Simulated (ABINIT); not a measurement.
A calculation with ABINIT 10.8.3 (patched build) of SmB2 (native input, structure typed inline):

run.abi

```
# Pseudopotentials
pp_dirpath "./"
pseudos "Sm.GGA_PBE-JTH.xml, B.GGA_PBE-JTH.xml"

# Structure
acell 3*1.0
rprim
     6.3006195078     0.0000000000     0.0000000000
    -3.1503097540     5.4564965533     0.0000000000
     0.0000000000     0.0000000000     7.6170891659
ntypat 2
znucl 62 5
natom 3
typat 1 2 2
xred
     0.0000000000     0.0000000000     0.0000000000
     0.6666666667     0.3333333333     0.5000000000
     0.3333333333     0.6666666667     0.5000000000

# Plane-wave basis
ecut 544.227725 eV
pawecutdg 40.0

# k points
kptopt 1
ngkpt 9 9 7
nshiftk 1
shiftk 0.0 0.0 0.0

# Exchange and correlation
ixc 11

# Bands and occupations
nband 20
occopt 3
tsmear 0.05 eV

# Spin
nsppol 2
spinat
     0.0000000000     0.0000000000     5.0000000000
     0.0000000000     0.0000000000     0.0000000000
     0.0000000000     0.0000000000     0.0000000000

# SCF cycle
nstep 100
tolvrs 1.0e-9

# Output
iomode 3
prtwf 0
prtden 0
prteig 0
prtebands 0
enunit 1
```

Potentials or basis: JTH PAW PBE v2.0.

Launch:

```sh
$ abinit run.abi > log 2>&1
```

The cell comes from a database or a generator and needn't be the stable form of this composition.

Problem. Write the same calculation in another form: ASE script, structure typed inline.

Solution. As run:

run.py

```python
import json, os
import numpy as np
from ase.units import GPa
from ase.calculators.abinit import Abinit, AbinitProfile
from ase import Atoms

atoms = Atoms(['Sm', 'B', 'B'],
              cell=[[3.3341442581, 0.0, 0.0], [-1.6670721291, 2.8874536274, 0.0], [0.0, 0.0, 4.03079]],
              scaled_positions=[[0.0, 0.0, 0.0], [0.6666666667, 0.3333333333, 0.5], [0.3333333333, 0.6666666667, 0.5]],
              pbc=True)
atoms.set_initial_magnetic_moments([5.0, 0.0, 0.0])

profile = AbinitProfile(command='abinit', pp_paths=[os.path.abspath('pseudos')])
params = dict(
    pps='pawxml', xc='PBE',
    ecut=544.2277,
    pawecutdg=1088.4554,
    kptopt=1,
    ngkpt=[9, 9, 7],
    nshiftk=1,
    shiftk=[0.0, 0.0, 0.0],
    ixc=11,
    nband=20,
    occopt=3,
    tsmear=0.05,
    nstep=100,
    tolvrs=1e-09,
    prtwf=0,
    prtden=0,
)

atoms.calc = Abinit(profile=profile, directory='run', **params)
energy = atoms.get_potential_energy()
forces = atoms.get_forces()
stress = atoms.get_stress()
print(f'energy {energy:.6f} eV')
print('forces (eV/A)')
print(np.round(forces, 5))
print('stress (GPa, Voigt, tension positive)', np.round(stress / GPa, 4))
json.dump(dict(energy=energy, forces=forces.tolist(), stress=stress.tolist(), cell=atoms.cell.tolist(), frac=atoms.get_scaled_positions(wrap=False).tolist()), open('results.json', 'w'))
```

Potentials or basis: JTH PAW PBE v2.0.

Run with:

```sh
$ python run.py
```

Both were run:

|  | native input, structure typed inline | ASE script, structure typed inline |
| --- | --- | --- |
| Pressure | -6.5 GPa | -6.5 GPa |
| Band gap on the k mesh | none (metal or under the smearing width) | none (metal or under the smearing width) |
| Net moment | -0.17 μB per cell | -0.17 μB per cell |
| Site moments | Sm -0.28; B +0.01 μB | Sm -0.28; B +0.01 μB |
| Valence electrons inside the program's atomic spheres | Sm 13.55; B 1.65 | Sm 13.55; B 1.65 |

Keys that steer only the numerical path or the files written may differ.

Caveat: the magnetic or orbital state may not be the lowest; spin-orbit coupling is left out, which moves the levels of the heavy elements; the moment fell far below its start of 5 μB, so a state of higher moment may lie lower in energy; without U or exact exchange the f levels are misplaced, which can close gaps and shift moments and volumes.

Of two timed runs behind this (PBE single point; inputs of 3 atoms), the shorter took 4.5 min of wall time and the longer 5.2 min, on one thread of Arm Neoverse V1. The hosts were shared with other jobs.
